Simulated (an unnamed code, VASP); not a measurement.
# Two plane-wave programs on GaAs

```
As Ga
1.0
     3.99359    0.00000    0.00000
    -1.99680    3.45855    0.00000
     0.00000    0.00000    6.58611
As Ga
2 2
Cartesian
  1.9968 1.1529 5.7564
  0.0000 2.3057 2.4633
  1.9968 1.1529 3.2929
  0.0000 2.3057 6.5860
```

Measurements of this composition are mostly on another form, of space group No. 216.

Alike in both runs: task single point; functional PBE; k mesh 8 × 8 × 4; occupations gaussian, width 0.011 eV; no spin polarisation.

|  | VASP | unnamed code |
| --- | --- | --- |
| version | VASP 6.6.1 | unnamed code |
| potentials or method | VASP PAW PBE potentials, release 64 (As, Ga_d) | unnamed-code PAW |
| plane-wave cutoff (eV) | 520 | 420 |
| valence electrons in the cell | 36 | 56 |

|  | VASP | unnamed code | unnamed code less VASP |
| --- | --- | --- | --- |
| gap on the k mesh at the Fermi level (eV) | 0.47 | 0.47 | -0.003 |
| least direct gap on the mesh (eV) | 0.47 | 0.47 | -0.003 |
| pressure (GPa) | 2.9 | 2.7 | -0.17 |
| largest component of the traceless stress (GPa) | 0.07 | 0.08 | +0.005 |
| rms of the force components (eV/Å) | 0.009 | 0.008 | -0.0004 |

Atom by atom the forces differ by 0.000 eV/Å (rms over components). The two sets of potentials don't hold the same shells in valence.

A k mesh can miss the band edges. Expect the measured gap to be larger: semilocal functionals such as PBE lack the derivative discontinuity.

How long it took:

- unnamed code: 10 s of wall time on 2 threads of an Intel Xeon at 2.5 GHz (Skylake/Cascade Lake), started by `dft run input.yaml --threads 2 --pin off --max-ram 5632MiB --backend cpu --events-out ev --progress --plain --runs-dir out`.

Each run was timed once on a shared host, so it is rough. A run may also have computed things that aren't shown. The unnamed code was a development build. These times show the scale of the cost.
